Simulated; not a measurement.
# NbC: a sweep of the PAW cutoff

How much do the results for NbC depend on the PAW cutoff?

Computed with an electronic-structure code (DFT, PBE, PAW with the program's default frozen-core files, scalar-relativistic, unless a step's input says otherwise).

## 1. Starting point

It takes space group Fm-3m (No. 225, cubic). The conventional cell has a = 4.400 Å, b = 4.400 Å, c = 4.400 Å, α = 90.00°, β = 90.00°, γ = 90.00°. Nb (site symmetry m-3m) is surrounded by 6 C at 2.20 Å. C (site symmetry m-3m) has 6 Nb at 2.20 Å as nearest neighbours.

Structure file:

```
Nb C
1.0
     0.00000    2.20000    2.20000
     2.20000    0.00000    2.20000
     2.20000    2.20000    0.00000
Nb C
1 1
Direct
  0.00000 0.00000 0.00000
  0.50000 0.50000 0.50000
```

The geometry is a database entry used as it stands. It may stem from high pressure or temperature, or be incomplete, so it serves as a test cell.

Atoms are numbered in the order of the input: Nb1, C2.

## 2. With PAW files, cutoff 200 eV

Contents of input.yaml:

```yaml
crystal:
  lattice:
    - [0.0, 2.2, 2.2]
    - [2.2, 0.0, 2.2]
    - [2.2, 2.2, 0.0]
  atoms:
    - { symbol: Nb, position: [0.0, 0.0, 0.0] }
    - { symbol: C, position: [0.5, 0.5, 0.5] }
kpoints:
  mp_grid: { grid: [14, 14, 14] }
scf:
  occupations: { method: fermi_dirac, width: 0.08 }
hamiltonian:
  xc: pbe
  pseudopotentials: { kind: paw }
output:
  forces: true
  stress: true
  eigenvalues: true
  efg: { contact_densities: true }
basis:
  ecutwfc: 200
```

## 3. With PAW files, cutoff 250 eV

Edit input.yaml of step 2 so:

```diff
@@ -21,2 +21,2 @@
 basis:
-  ecutwfc: 200
+  ecutwfc: 250
```

## 4. With PAW files, cutoff 350 eV

Edit input.yaml of step 3 so:

```diff
@@ -21,2 +21,2 @@
 basis:
-  ecutwfc: 250
+  ecutwfc: 350
```

## 5. With PAW files, cutoff 500 eV

Edit input.yaml of step 4 so:

```diff
@@ -21,2 +21,2 @@
 basis:
-  ecutwfc: 350
+  ecutwfc: 500
```

## 6. With PAW files, cutoff 600 eV

Edit input.yaml of step 5 so:

```diff
@@ -21,2 +21,2 @@
 basis:
-  ecutwfc: 500
+  ecutwfc: 600
```

(Steps that only read results are left out.)

What does the calculation give? Wanted: energy error of the loosest run; pressure, lowest to highest.

**Answer**, as computed:

```
                             quantity               value
energy error of the loosest run (PAW)     1749.2 meV/atom
               within 1 meV/atom from       cutoff 500 eV
    pressure, lowest to highest (PAW)  16.88 to 19.67 GPa
```

What this shows: At the loosest setting in the table the energy misses the tightest run by 1749.2 meV/atom; from cutoff 500 eV on, all lie within 1 meV/atom of it. The energy falls at every step, as a growing basis should make it. The pressure spans 2.79 GPa (PAW).

Time and hardware: 5 timed runs behind this (inputs of 2 atoms) took 2.3 to 4.2 s of wall time each (median 2.6 s), on one thread (processor not recorded). The program was a development build.
